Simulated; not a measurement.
# SiO2 with vanadium replacing Si — gradients and hyperfine constants around a point defect

Defect: vanadium replacing Si, neutral cell, 54 atoms; a supercell of SiO2 (quartz type, P3_221) built from a refined structure from the COD, with the ions relaxed around the defect (PBE).

```cif
data_VSi17O36
_symmetry_space_group_name_H-M 'C2'
_symmetry_Int_Tables_number 5
_cell_length_a 8.5154
_cell_length_b 14.7491
_cell_length_c 10.8168
_cell_angle_alpha 90.000
_cell_angle_beta 90.000
_cell_angle_gamma 90.000
loop_
_atom_site_label
_atom_site_type_symbol
_atom_site_symmetry_multiplicity
_atom_site_Wyckoff_symbol
_atom_site_fract_x
_atom_site_fract_y
_atom_site_fract_z
V V 2 b 0.5000 0.3503 0.5000
Si2 Si 2 a 0.5000 0.3440 0.0000
Si3 Si 2 b 0.5000 0.0121 0.5000
Si4 Si 2 a 0.5000 0.0126 0.0000
Si5 Si 2 b 0.5000 0.6771 0.5000
Si6 Si 2 a 0.5000 0.6770 0.0000
Si7 Si 4 c 0.7668 0.0769 0.6648
Si8 Si 4 c 0.7677 0.0763 0.1642
Si9 Si 4 c 0.2618 0.2428 0.6704
Si10 Si 4 c 0.2667 0.2438 0.1684
Si11 Si 4 c 0.2779 0.9125 0.6690
Si12 Si 4 c 0.2688 0.9105 0.1669
O19 O 4 c 0.8424 0.9194 0.4488
O20 O 4 c 0.8634 0.9081 0.9419
O21 O 4 c 0.3596 0.0762 0.4483
O22 O 4 c 0.3627 0.0775 0.9456
O23 O 4 c 0.3635 0.7417 0.4433
O24 O 4 c 0.3640 0.7411 0.9417
O25 O 4 c 0.4300 0.2801 0.6216
O26 O 4 c 0.4302 0.2803 0.1098
O27 O 4 c 0.4455 0.9486 0.6163
O28 O 4 c 0.4324 0.9485 0.1100
O29 O 4 c 0.4332 0.6131 0.6108
O30 O 4 c 0.4334 0.6118 0.1093
O31 O 4 c 0.6974 0.8094 0.7795
O32 O 4 c 0.7046 0.8096 0.2795
O33 O 4 c 0.2112 0.9743 0.7820
O34 O 4 c 0.2067 0.9761 0.2778
O35 O 4 c 0.7038 0.1434 0.7744
O36 O 4 c 0.7104 0.1415 0.2762
```

One atom of each set is listed; the run and its k-mesh use a cell of 54 atoms with edges of 8.52, 8.52, 10.82 Å.

All values are calculated (DFT, PBE, plane waves and PAW, scalar-relativistic, collinear spin, 420 eV cutoff, Γ-centred 3×3×2 k-points, Fermi–Dirac smearing 0.01 eV), not measured. Start moments as typed (μB): 1 on each V, none on the rest.

Conventions: |V_zz| ≥ |V_yy| ≥ |V_xx|, η = (V_xx − V_yy)/V_zz, C_Q = eQV_zz/h.

Moments used: Q(51V) = -52.00 mb; Q(17O) = -25.58 mb. A dash for C_Q marks nuclei without such a moment.

A_iso = (2μ₀/3) g_e μB g_N μN ρ_s(0)/(2S h), the Fermi-contact part, from the all-electron spin density at the nucleus; none is given for heavy atoms that carry spin.

The last gradient column comes from a run on the pure host: its own cell of 9 atoms at the same lattice, PBE, 6×6×5 k-points, ions relaxed with PBE. Small differences can come from the two k-meshes.

(1) List the sites by distance from the defect with their parameters.

Results:

(1) The cell carries 1 unpaired electron (S = 1/2).

```json
{"site": "V", "atoms alike": "1", "distance (Å)": "0.00", "to the next image (Å)": "8.52", "V_zz (10²¹ V/m²)": "-8.77", "η": "0.27", "C_Q (MHz)": "11.0", "V_zz (η) in the pure host": "Si 0.67 (0.59)", "m (μB)": "0.70", "A_iso (MHz)": "-135.2 (51V)"}
{"site": "O19", "atoms alike": "2", "distance (Å)": "1.77", "to the next image (Å)": "7.01", "V_zz (10²¹ V/m²)": "5.55", "η": "0.30", "C_Q (MHz)": "-3.43", "V_zz (η) in the pure host": "9.35 (0.25)", "m (μB)": "0.00", "A_iso (MHz)": "0.0 (17O)"}
{"site": "O25", "atoms alike": "2", "distance (Å)": "1.78", "to the next image (Å)": "7.44", "V_zz (10²¹ V/m²)": "5.95", "η": "0.55", "C_Q (MHz)": "-3.68", "V_zz (η) in the pure host": "9.35 (0.25)", "m (μB)": "0.01", "A_iso (MHz)": "2.4 (17O)"}
{"site": "Si11", "atoms alike": "2", "distance (Å)": "3.13", "to the next image (Å)": "6.48", "V_zz (10²¹ V/m²)": "-0.99", "η": "0.45", "C_Q (MHz)": "–", "V_zz (η) in the pure host": "0.67 (0.59)", "m (μB)": "0.00", "A_iso (MHz)": "-21.2 (29Si)"}
{"site": "Si9", "atoms alike": "2", "distance (Å)": "3.17", "to the next image (Å)": "6.47", "V_zz (10²¹ V/m²)": "-0.57", "η": "0.37", "C_Q (MHz)": "–", "V_zz (η) in the pure host": "0.67 (0.59)", "m (μB)": "0.00", "A_iso (MHz)": "-9.5 (29Si)"}
{"site": "O34", "atoms alike": "2", "distance (Å)": "3.51", "to the next image (Å)": "6.52", "V_zz (10²¹ V/m²)": "9.52", "η": "0.26", "C_Q (MHz)": "-5.89", "V_zz (η) in the pure host": "9.35 (0.25)", "m (μB)": "0.00", "A_iso (MHz)": "0.0 (17O)"}
{"site": "O22", "atoms alike": "2", "distance (Å)": "6.39", "to the next image (Å)": "6.63", "V_zz (10²¹ V/m²)": "9.07", "η": "0.28", "C_Q (MHz)": "-5.61", "V_zz (η) in the pure host": "9.35 (0.25)", "m (μB)": "0.00", "A_iso (MHz)": "-0.1 (17O)"}
{"site": "Si4", "atoms alike": "1", "distance (Å)": "7.29", "to the next image (Å)": "7.29", "V_zz (10²¹ V/m²)": "-0.55", "η": "0.86", "C_Q (MHz)": "–", "V_zz (η) in the pure host": "0.67 (0.59)", "m (μB)": "0.00", "A_iso (MHz)": "0.0 (29Si)"}
```

The nearest sites are listed, then the nearest (where missing) and the farthest of each element: 8 of 30 sites, with |V_zz| up to 9.54 on the others.

Against the pure host, among the host's own atoms, the gradient tensor moves most on O19 at 1.77 Å, by 4.21 along its most changed direction (V_zz from 9.35 to 5.55); on Si4, the farthest listed (7.29 Å), it moves by 0.24. On Si11, Si9 and Si4 the largest value lies along another axis than in the host, so the two V_zz can't be compared directly.

The impurity has 4 O at 1.77–1.78 Å.

The defect repeats with the cell of 54 atoms, so it feels its images. O22 and Si4 lie about as near to a second image as to the first, so V_zz and η there (zeros too) aren't those beside a lone defect. The relaxation keeps the site symmetry 2 of the start, so the impurity can move only along its axis; a start off the site could end lower. The gap on the mesh is only 0.22 eV, so the electronic state itself may be unsound. With a gap of 0.2 eV on this mesh, small gradients can still move by 0.1 × 10²¹ V/m² or more as the k-mesh gets denser. Where η is near 1 the sign of V_zz means little. Semilocal functionals spread defect spins too far and underestimate core polarisation. Measured constants also hold orbital terms, which on transition-metal ions can be as large as the contact part and opposite in sign.

Of two timed runs behind this (inputs of 9 to 54 atoms), the shorter took 52 s of wall time and the longer 11 min, on 1 to 4 threads of Arm Neoverse V2. Launch command of the longer: `dft run input.yaml --threads 4 --pin off --max-ram 10240MiB --backend cpu --events-out ev --progress --plain --runs-dir out`. The machines were shared, and the program was a development build.
